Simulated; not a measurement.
TiRu: one input, then a changed one

The cell is COD entry 1527977, as deposited and not checked against the literature; nothing was relaxed. The listed cell was then made from it by scaling, straining or moving an atom.

First run: DFT, PBEsol, PAW with the program's default frozen-core files, scalar-relativistic.

Command: `dft run input.yaml --threads 1 --pin off --max-ram 2048MiB --backend cpu --events-out ev --progress --plain --runs-dir out` The run took 5.2 s on 1 thread of Arm Neoverse V1, on a shared host, peak memory 0.39 GiB.

```yaml
crystal:
  lattice:
    - [3.0255489728, 0.0, 0.0]
    - [0.0, 3.0255489728, 0.0]
    - [0.0, 0.0, 3.0255489728]
  atoms:
    - { symbol: Ti, position: [0.5, 0.5, 0.5] }
    - { symbol: Ru, position: [0.0, 0.0, 0.0] }
kpoints:
  mp_grid: { grid: [12, 12, 12] }
scf:
  occupations: { method: fermi_dirac, width: 0.05 }
hamiltonian:
  xc: pbesol
  pseudopotentials: { kind: paw }
output:
  forces: true
  stress: true
  eigenvalues: true
  efg: { contact_densities: true }
```

Result: converged; pressure 4.96 GPa; no gap on the k mesh; 6 SCF iterations.

The input is then changed:

```diff
@@ -8,5 +8,5 @@
     - { symbol: Ru, position: [0.0, 0.0, 0.0] }
 kpoints:
-  mp_grid: { grid: [12, 12, 12] }
+  mp_grid: { grid: [12, 12, 12], shift: [0.5, 0.5, 0.5] }
 scf:
   occupations: { method: fermi_dirac, width: 0.05 }
```

Q: What does the second run give?

A: It converged; energy at zero smearing +1.5 meV/atom from the first run; pressure 4.86 GPa; no gap on the k mesh; 6 SCF iterations.

The results part of its log:

```
SCF 1 converged in 6 iterations: F = -8291.903571 eV  dr2 = 7.00e-11
  greatest PAW one-centre occupation: 0.999 electrons in one spin orbital (limit 2), on the Ti atom at site 0 (counted from 0), in its partial waves of l = 0
SCF converged after 6 iterations
Free energy (F): -8291.903571 eV
Harris-Foulkes:  -8291.903571 eV  (|F-HF|=1.82e-12)
Internal energy: -8291.898941 eV  (E = F + TS)
E sigma→0 (E₀):  -8291.901256 eV
Entropy (-TS):   -0.004630 eV (-2.315 meV/atom)
Fermi energy:    20.153080 eV
--- Per-component energies (eV) ---
  E_band       = -186.784159
  E_kinetic    = 791.616522
  E_local      = -2010.549791  (includes V_loc(G=0)·N_el)
  E_nonlocal   = 352.851152
  E_hartree    = 717.786267
  E_xc         = -288.559868
  E_vxc        = -363.355067  (∫ρ·V_xc dr)
  E_paw        = -4421.892487  (= ΣΔE_a)
  E_vpaw       = -392.919270  (= ΣTr[D̂ρ^β])
  E_aug_tail   = -0.000071  (compensation charges beyond the density's cutoff)
  E_ewald      = -3433.543347
  E_core_change = 0.392680  (= ΣΔE_core)
  E_smearing   = -0.004630  (= −TS)
  E_closure    = 0.000000  (closes the sum)
  Σ components = -8291.903571   (vs F -8291.903571, Δ=0.00e0)
--- Forces (eV/Å), atoms counted from 1 ---
  atom   1  Ti     0.00000000     0.00000000     0.00000000
  atom   2  Ru    -0.00000000     0.00000000    -0.00000000
  max |Σ_I F_I| component: 9.47e-30 eV/Å
--- Stress (GPa, compression-positive) ---
        4.862199       0.000000       0.000000
        0.000000       4.862199       0.000000
        0.000000       0.000000       4.862199
  P = ⅓ Tr σ = 4.8622 GPa (48.622 kbar)
--- PAW observables at the nuclei: V_zz in 10²¹ V/m², potentials from the cell's mean, atoms counted from 1 ---
  atom   1  Ti V_zz =    +0.000000   η = 0.0000   by run symmetry: forbidden
            electrostatic potential = -2538.798097 V   contact ρ = 56647.020052 e/Å³
  atom   2  Ru V_zz =    -0.000000   η = 0.0000   by run symmetry: forbidden
            electrostatic potential = -6801.412244 V   contact ρ = 718385.578244 e/Å³
--- Band table (eV; the first three rows and the last of 56) ---
  k-point 0: bands = ["-52.5417", "-36.6809", "-22.5183", "-22.5183", "-22.5163", "-12.9218", "-12.9175", "-12.9175", "12.8339", "14.9232", "14.9232", "18.5018", "18.5018", "18.6207", "21.6693", "21.6693", "23.2160", "23.4980"]
  k-point 1: bands = ["-52.5399", "-36.6784", "-22.5386", "-22.5150", "-22.5137", "-12.9586", "-12.9197", "-12.9183", "13.1271", "15.0634", "15.1483", "18.4146", "18.4499", "18.7494", "21.4069", "21.7747", "22.6616", "23.0015"]
  k-point 2: bands = ["-52.5366", "-36.6740", "-22.5741", "-22.5094", "-22.5086", "-13.0251", "-12.9203", "-12.9198", "13.6740", "15.3335", "15.5563", "18.3321", "18.3658", "18.9205", "20.9319", "21.9487", "22.0188", "22.3015"]
  k-point 55: bands = ["-52.5020", "-36.6055", "-22.6491", "-22.6480", "-22.6480", "-13.1535", "-13.1535", "-13.1506", "16.4369", "16.5259", "16.5259", "18.5436", "18.5436", "18.5748", "20.7915", "20.7915", "23.1531", "23.1531"]
```
